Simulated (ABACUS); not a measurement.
Crystal: TbSb.

```xyz
2
Lattice="0.0000 3.0850 3.0850 3.0850 0.0000 3.0850 3.0850 3.0850 0.0000" Properties=species:S:1:pos:R:3 pbc="T T T"
Tb    3.0850    3.0850    3.0850
Sb    0.0000    0.0000    0.0000
```

- Program: ABACUS 3.10.1
- Task: single point
- Functional: PBE
- Potentials or basis: PseudoDojo NC SR 0.4.1 PBE standard, lanthanides 3+ (f in core)
- Cutoff: 1102 eV
- Density cutoff: 4408 eV
- Basis: plane waves
- k mesh: 8 × 8 × 8
- Occupations: fermi-dirac, width 0.05 eV
- Spin: collinear spin, ferromagnetic start
- Starting moments: [1.0, 1.0] μB

On this cell: largest force zero by symmetry; net moment 0.00 μB per cell; band gap on the k mesh none (metal or under the smearing width).

The same run follows on a disturbed copy (atoms moved at random, drawn with an rms of 0.05 Å):

```
Tb Sb
1.0
     0.00000    3.08500    3.08500
     3.08500    0.00000    3.08500
     3.08500    3.08500    0.00000
Tb Sb
1 1
Cartesian
  3.1508 3.0692 3.0867
  -0.0031 -0.0008 -0.0334
```

Q: What does the disturbed cell give?

A: The energy (extrapolated to zero smearing) moves by +8.2 meV/atom; largest force 0.417 eV/Å; net moment 0.00 μB per cell; band gap on the k mesh none (metal or under the smearing width).

Forces on the atoms (eV/Å):
```
Tb  -0.366  0.078 -0.184
Sb   0.366 -0.078  0.184
```

Caveats: the magnetic or orbital state may not be the lowest; all typed moments are zero, and the program then starts from 1 μB on every atom; spin-orbit coupling is left out, which moves the levels of the heavy elements; the 4f electrons are frozen in the core as for a trivalent ion, so they carry no moment and show no levels; there are fewer bands than atomic start orbitals, so a level may be missed at k points of high symmetry (some runs).

Timing: of two timed runs behind this (PBE single point; inputs of 2 atoms), the shorter took 23 s of wall time and the longer 2.6 min, on 4 MPI ranks of Intel Xeon Platinum 8559C (Emerald Rapids). Launch command: `OMP_NUM_THREADS=1 mpirun -np 4 abacus > log`. The hosts were shared with other jobs, which can slow a run.
